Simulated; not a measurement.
# Bi2PdPt under changes of volume

One of the cells (22.826 Å³/atom); the others are scaled copies at fixed shape and fractional positions:

```
Bi Pt Pd
1.0
     4.32899    0.00000    0.00000
    -2.16450    3.74902    0.00000
     0.00000    0.00000    5.62591
Bi Pt Pd
2 1 1
Direct
  0.66667 0.33333 0.75512
  0.33333 0.66667 0.24488
  0.00000 0.00000 0.00000
  0.00000 0.00000 0.50000
```

The cell comes from a database or a generator and needn't be the stable form of this composition.

- Program: an electronic-structure code
- Functional: PBE
- Potentials or basis: built-in PAW
- Cutoff: 420 eV (not typed: the program's choice for these potentials)
- k mesh: 7 × 7 × 5
- Occupations: fermi-dirac, width 0.05 eV
- Spin: no spin polarisation

```tsv
volume (Å³/atom)	energy over the lowest point (meV/atom)	pressure (GPa)	largest force (eV/Å)
21.457	62.30	11.0	0.203
21.913	35.40	8.0	0.155
22.370	?	?	?
22.826	5.10	2.9	0.072
23.283	0.00	0.8	0.035
23.739	0.63	-1.1	0.001
24.196	6.33	-2.8	0.031
```

**Question.** What does the run at 22.370 Å³/atom give?

**Answer.** Energy over the lowest point 16.63 meV/atom; pressure 5.3 GPa; largest force 0.112 eV/Å.

Worked out: A Birch-Murnaghan fit of order 3 (a polynomial in V^(-2/3)) to the other rows has its minimum at 23.46 Å³/atom with B0 = V·E''(V) = 98 GPa and B' = 5.1 at fixed shape and positions, which overstates the stiffness. It gives 16.61 meV/atom at 22.370 Å³/atom, against the run's 16.63, and -dE/dV = 5.3 GPa, against 5.3.

Energies are extrapolated to zero smearing.

Time and hardware: 7 timed runs behind this (PBE single point; inputs of 4 atoms) needed 3 to 4.6 s of wall time each (median 3.3 s), on 2 threads of Arm Neoverse V1. Launch command: `dft run input.yaml --threads 2 --pin off --max-ram 5120MiB --backend cpu --events-out ev --progress --plain --runs-dir out`. The hosts were shared with other jobs. The program was a development build.
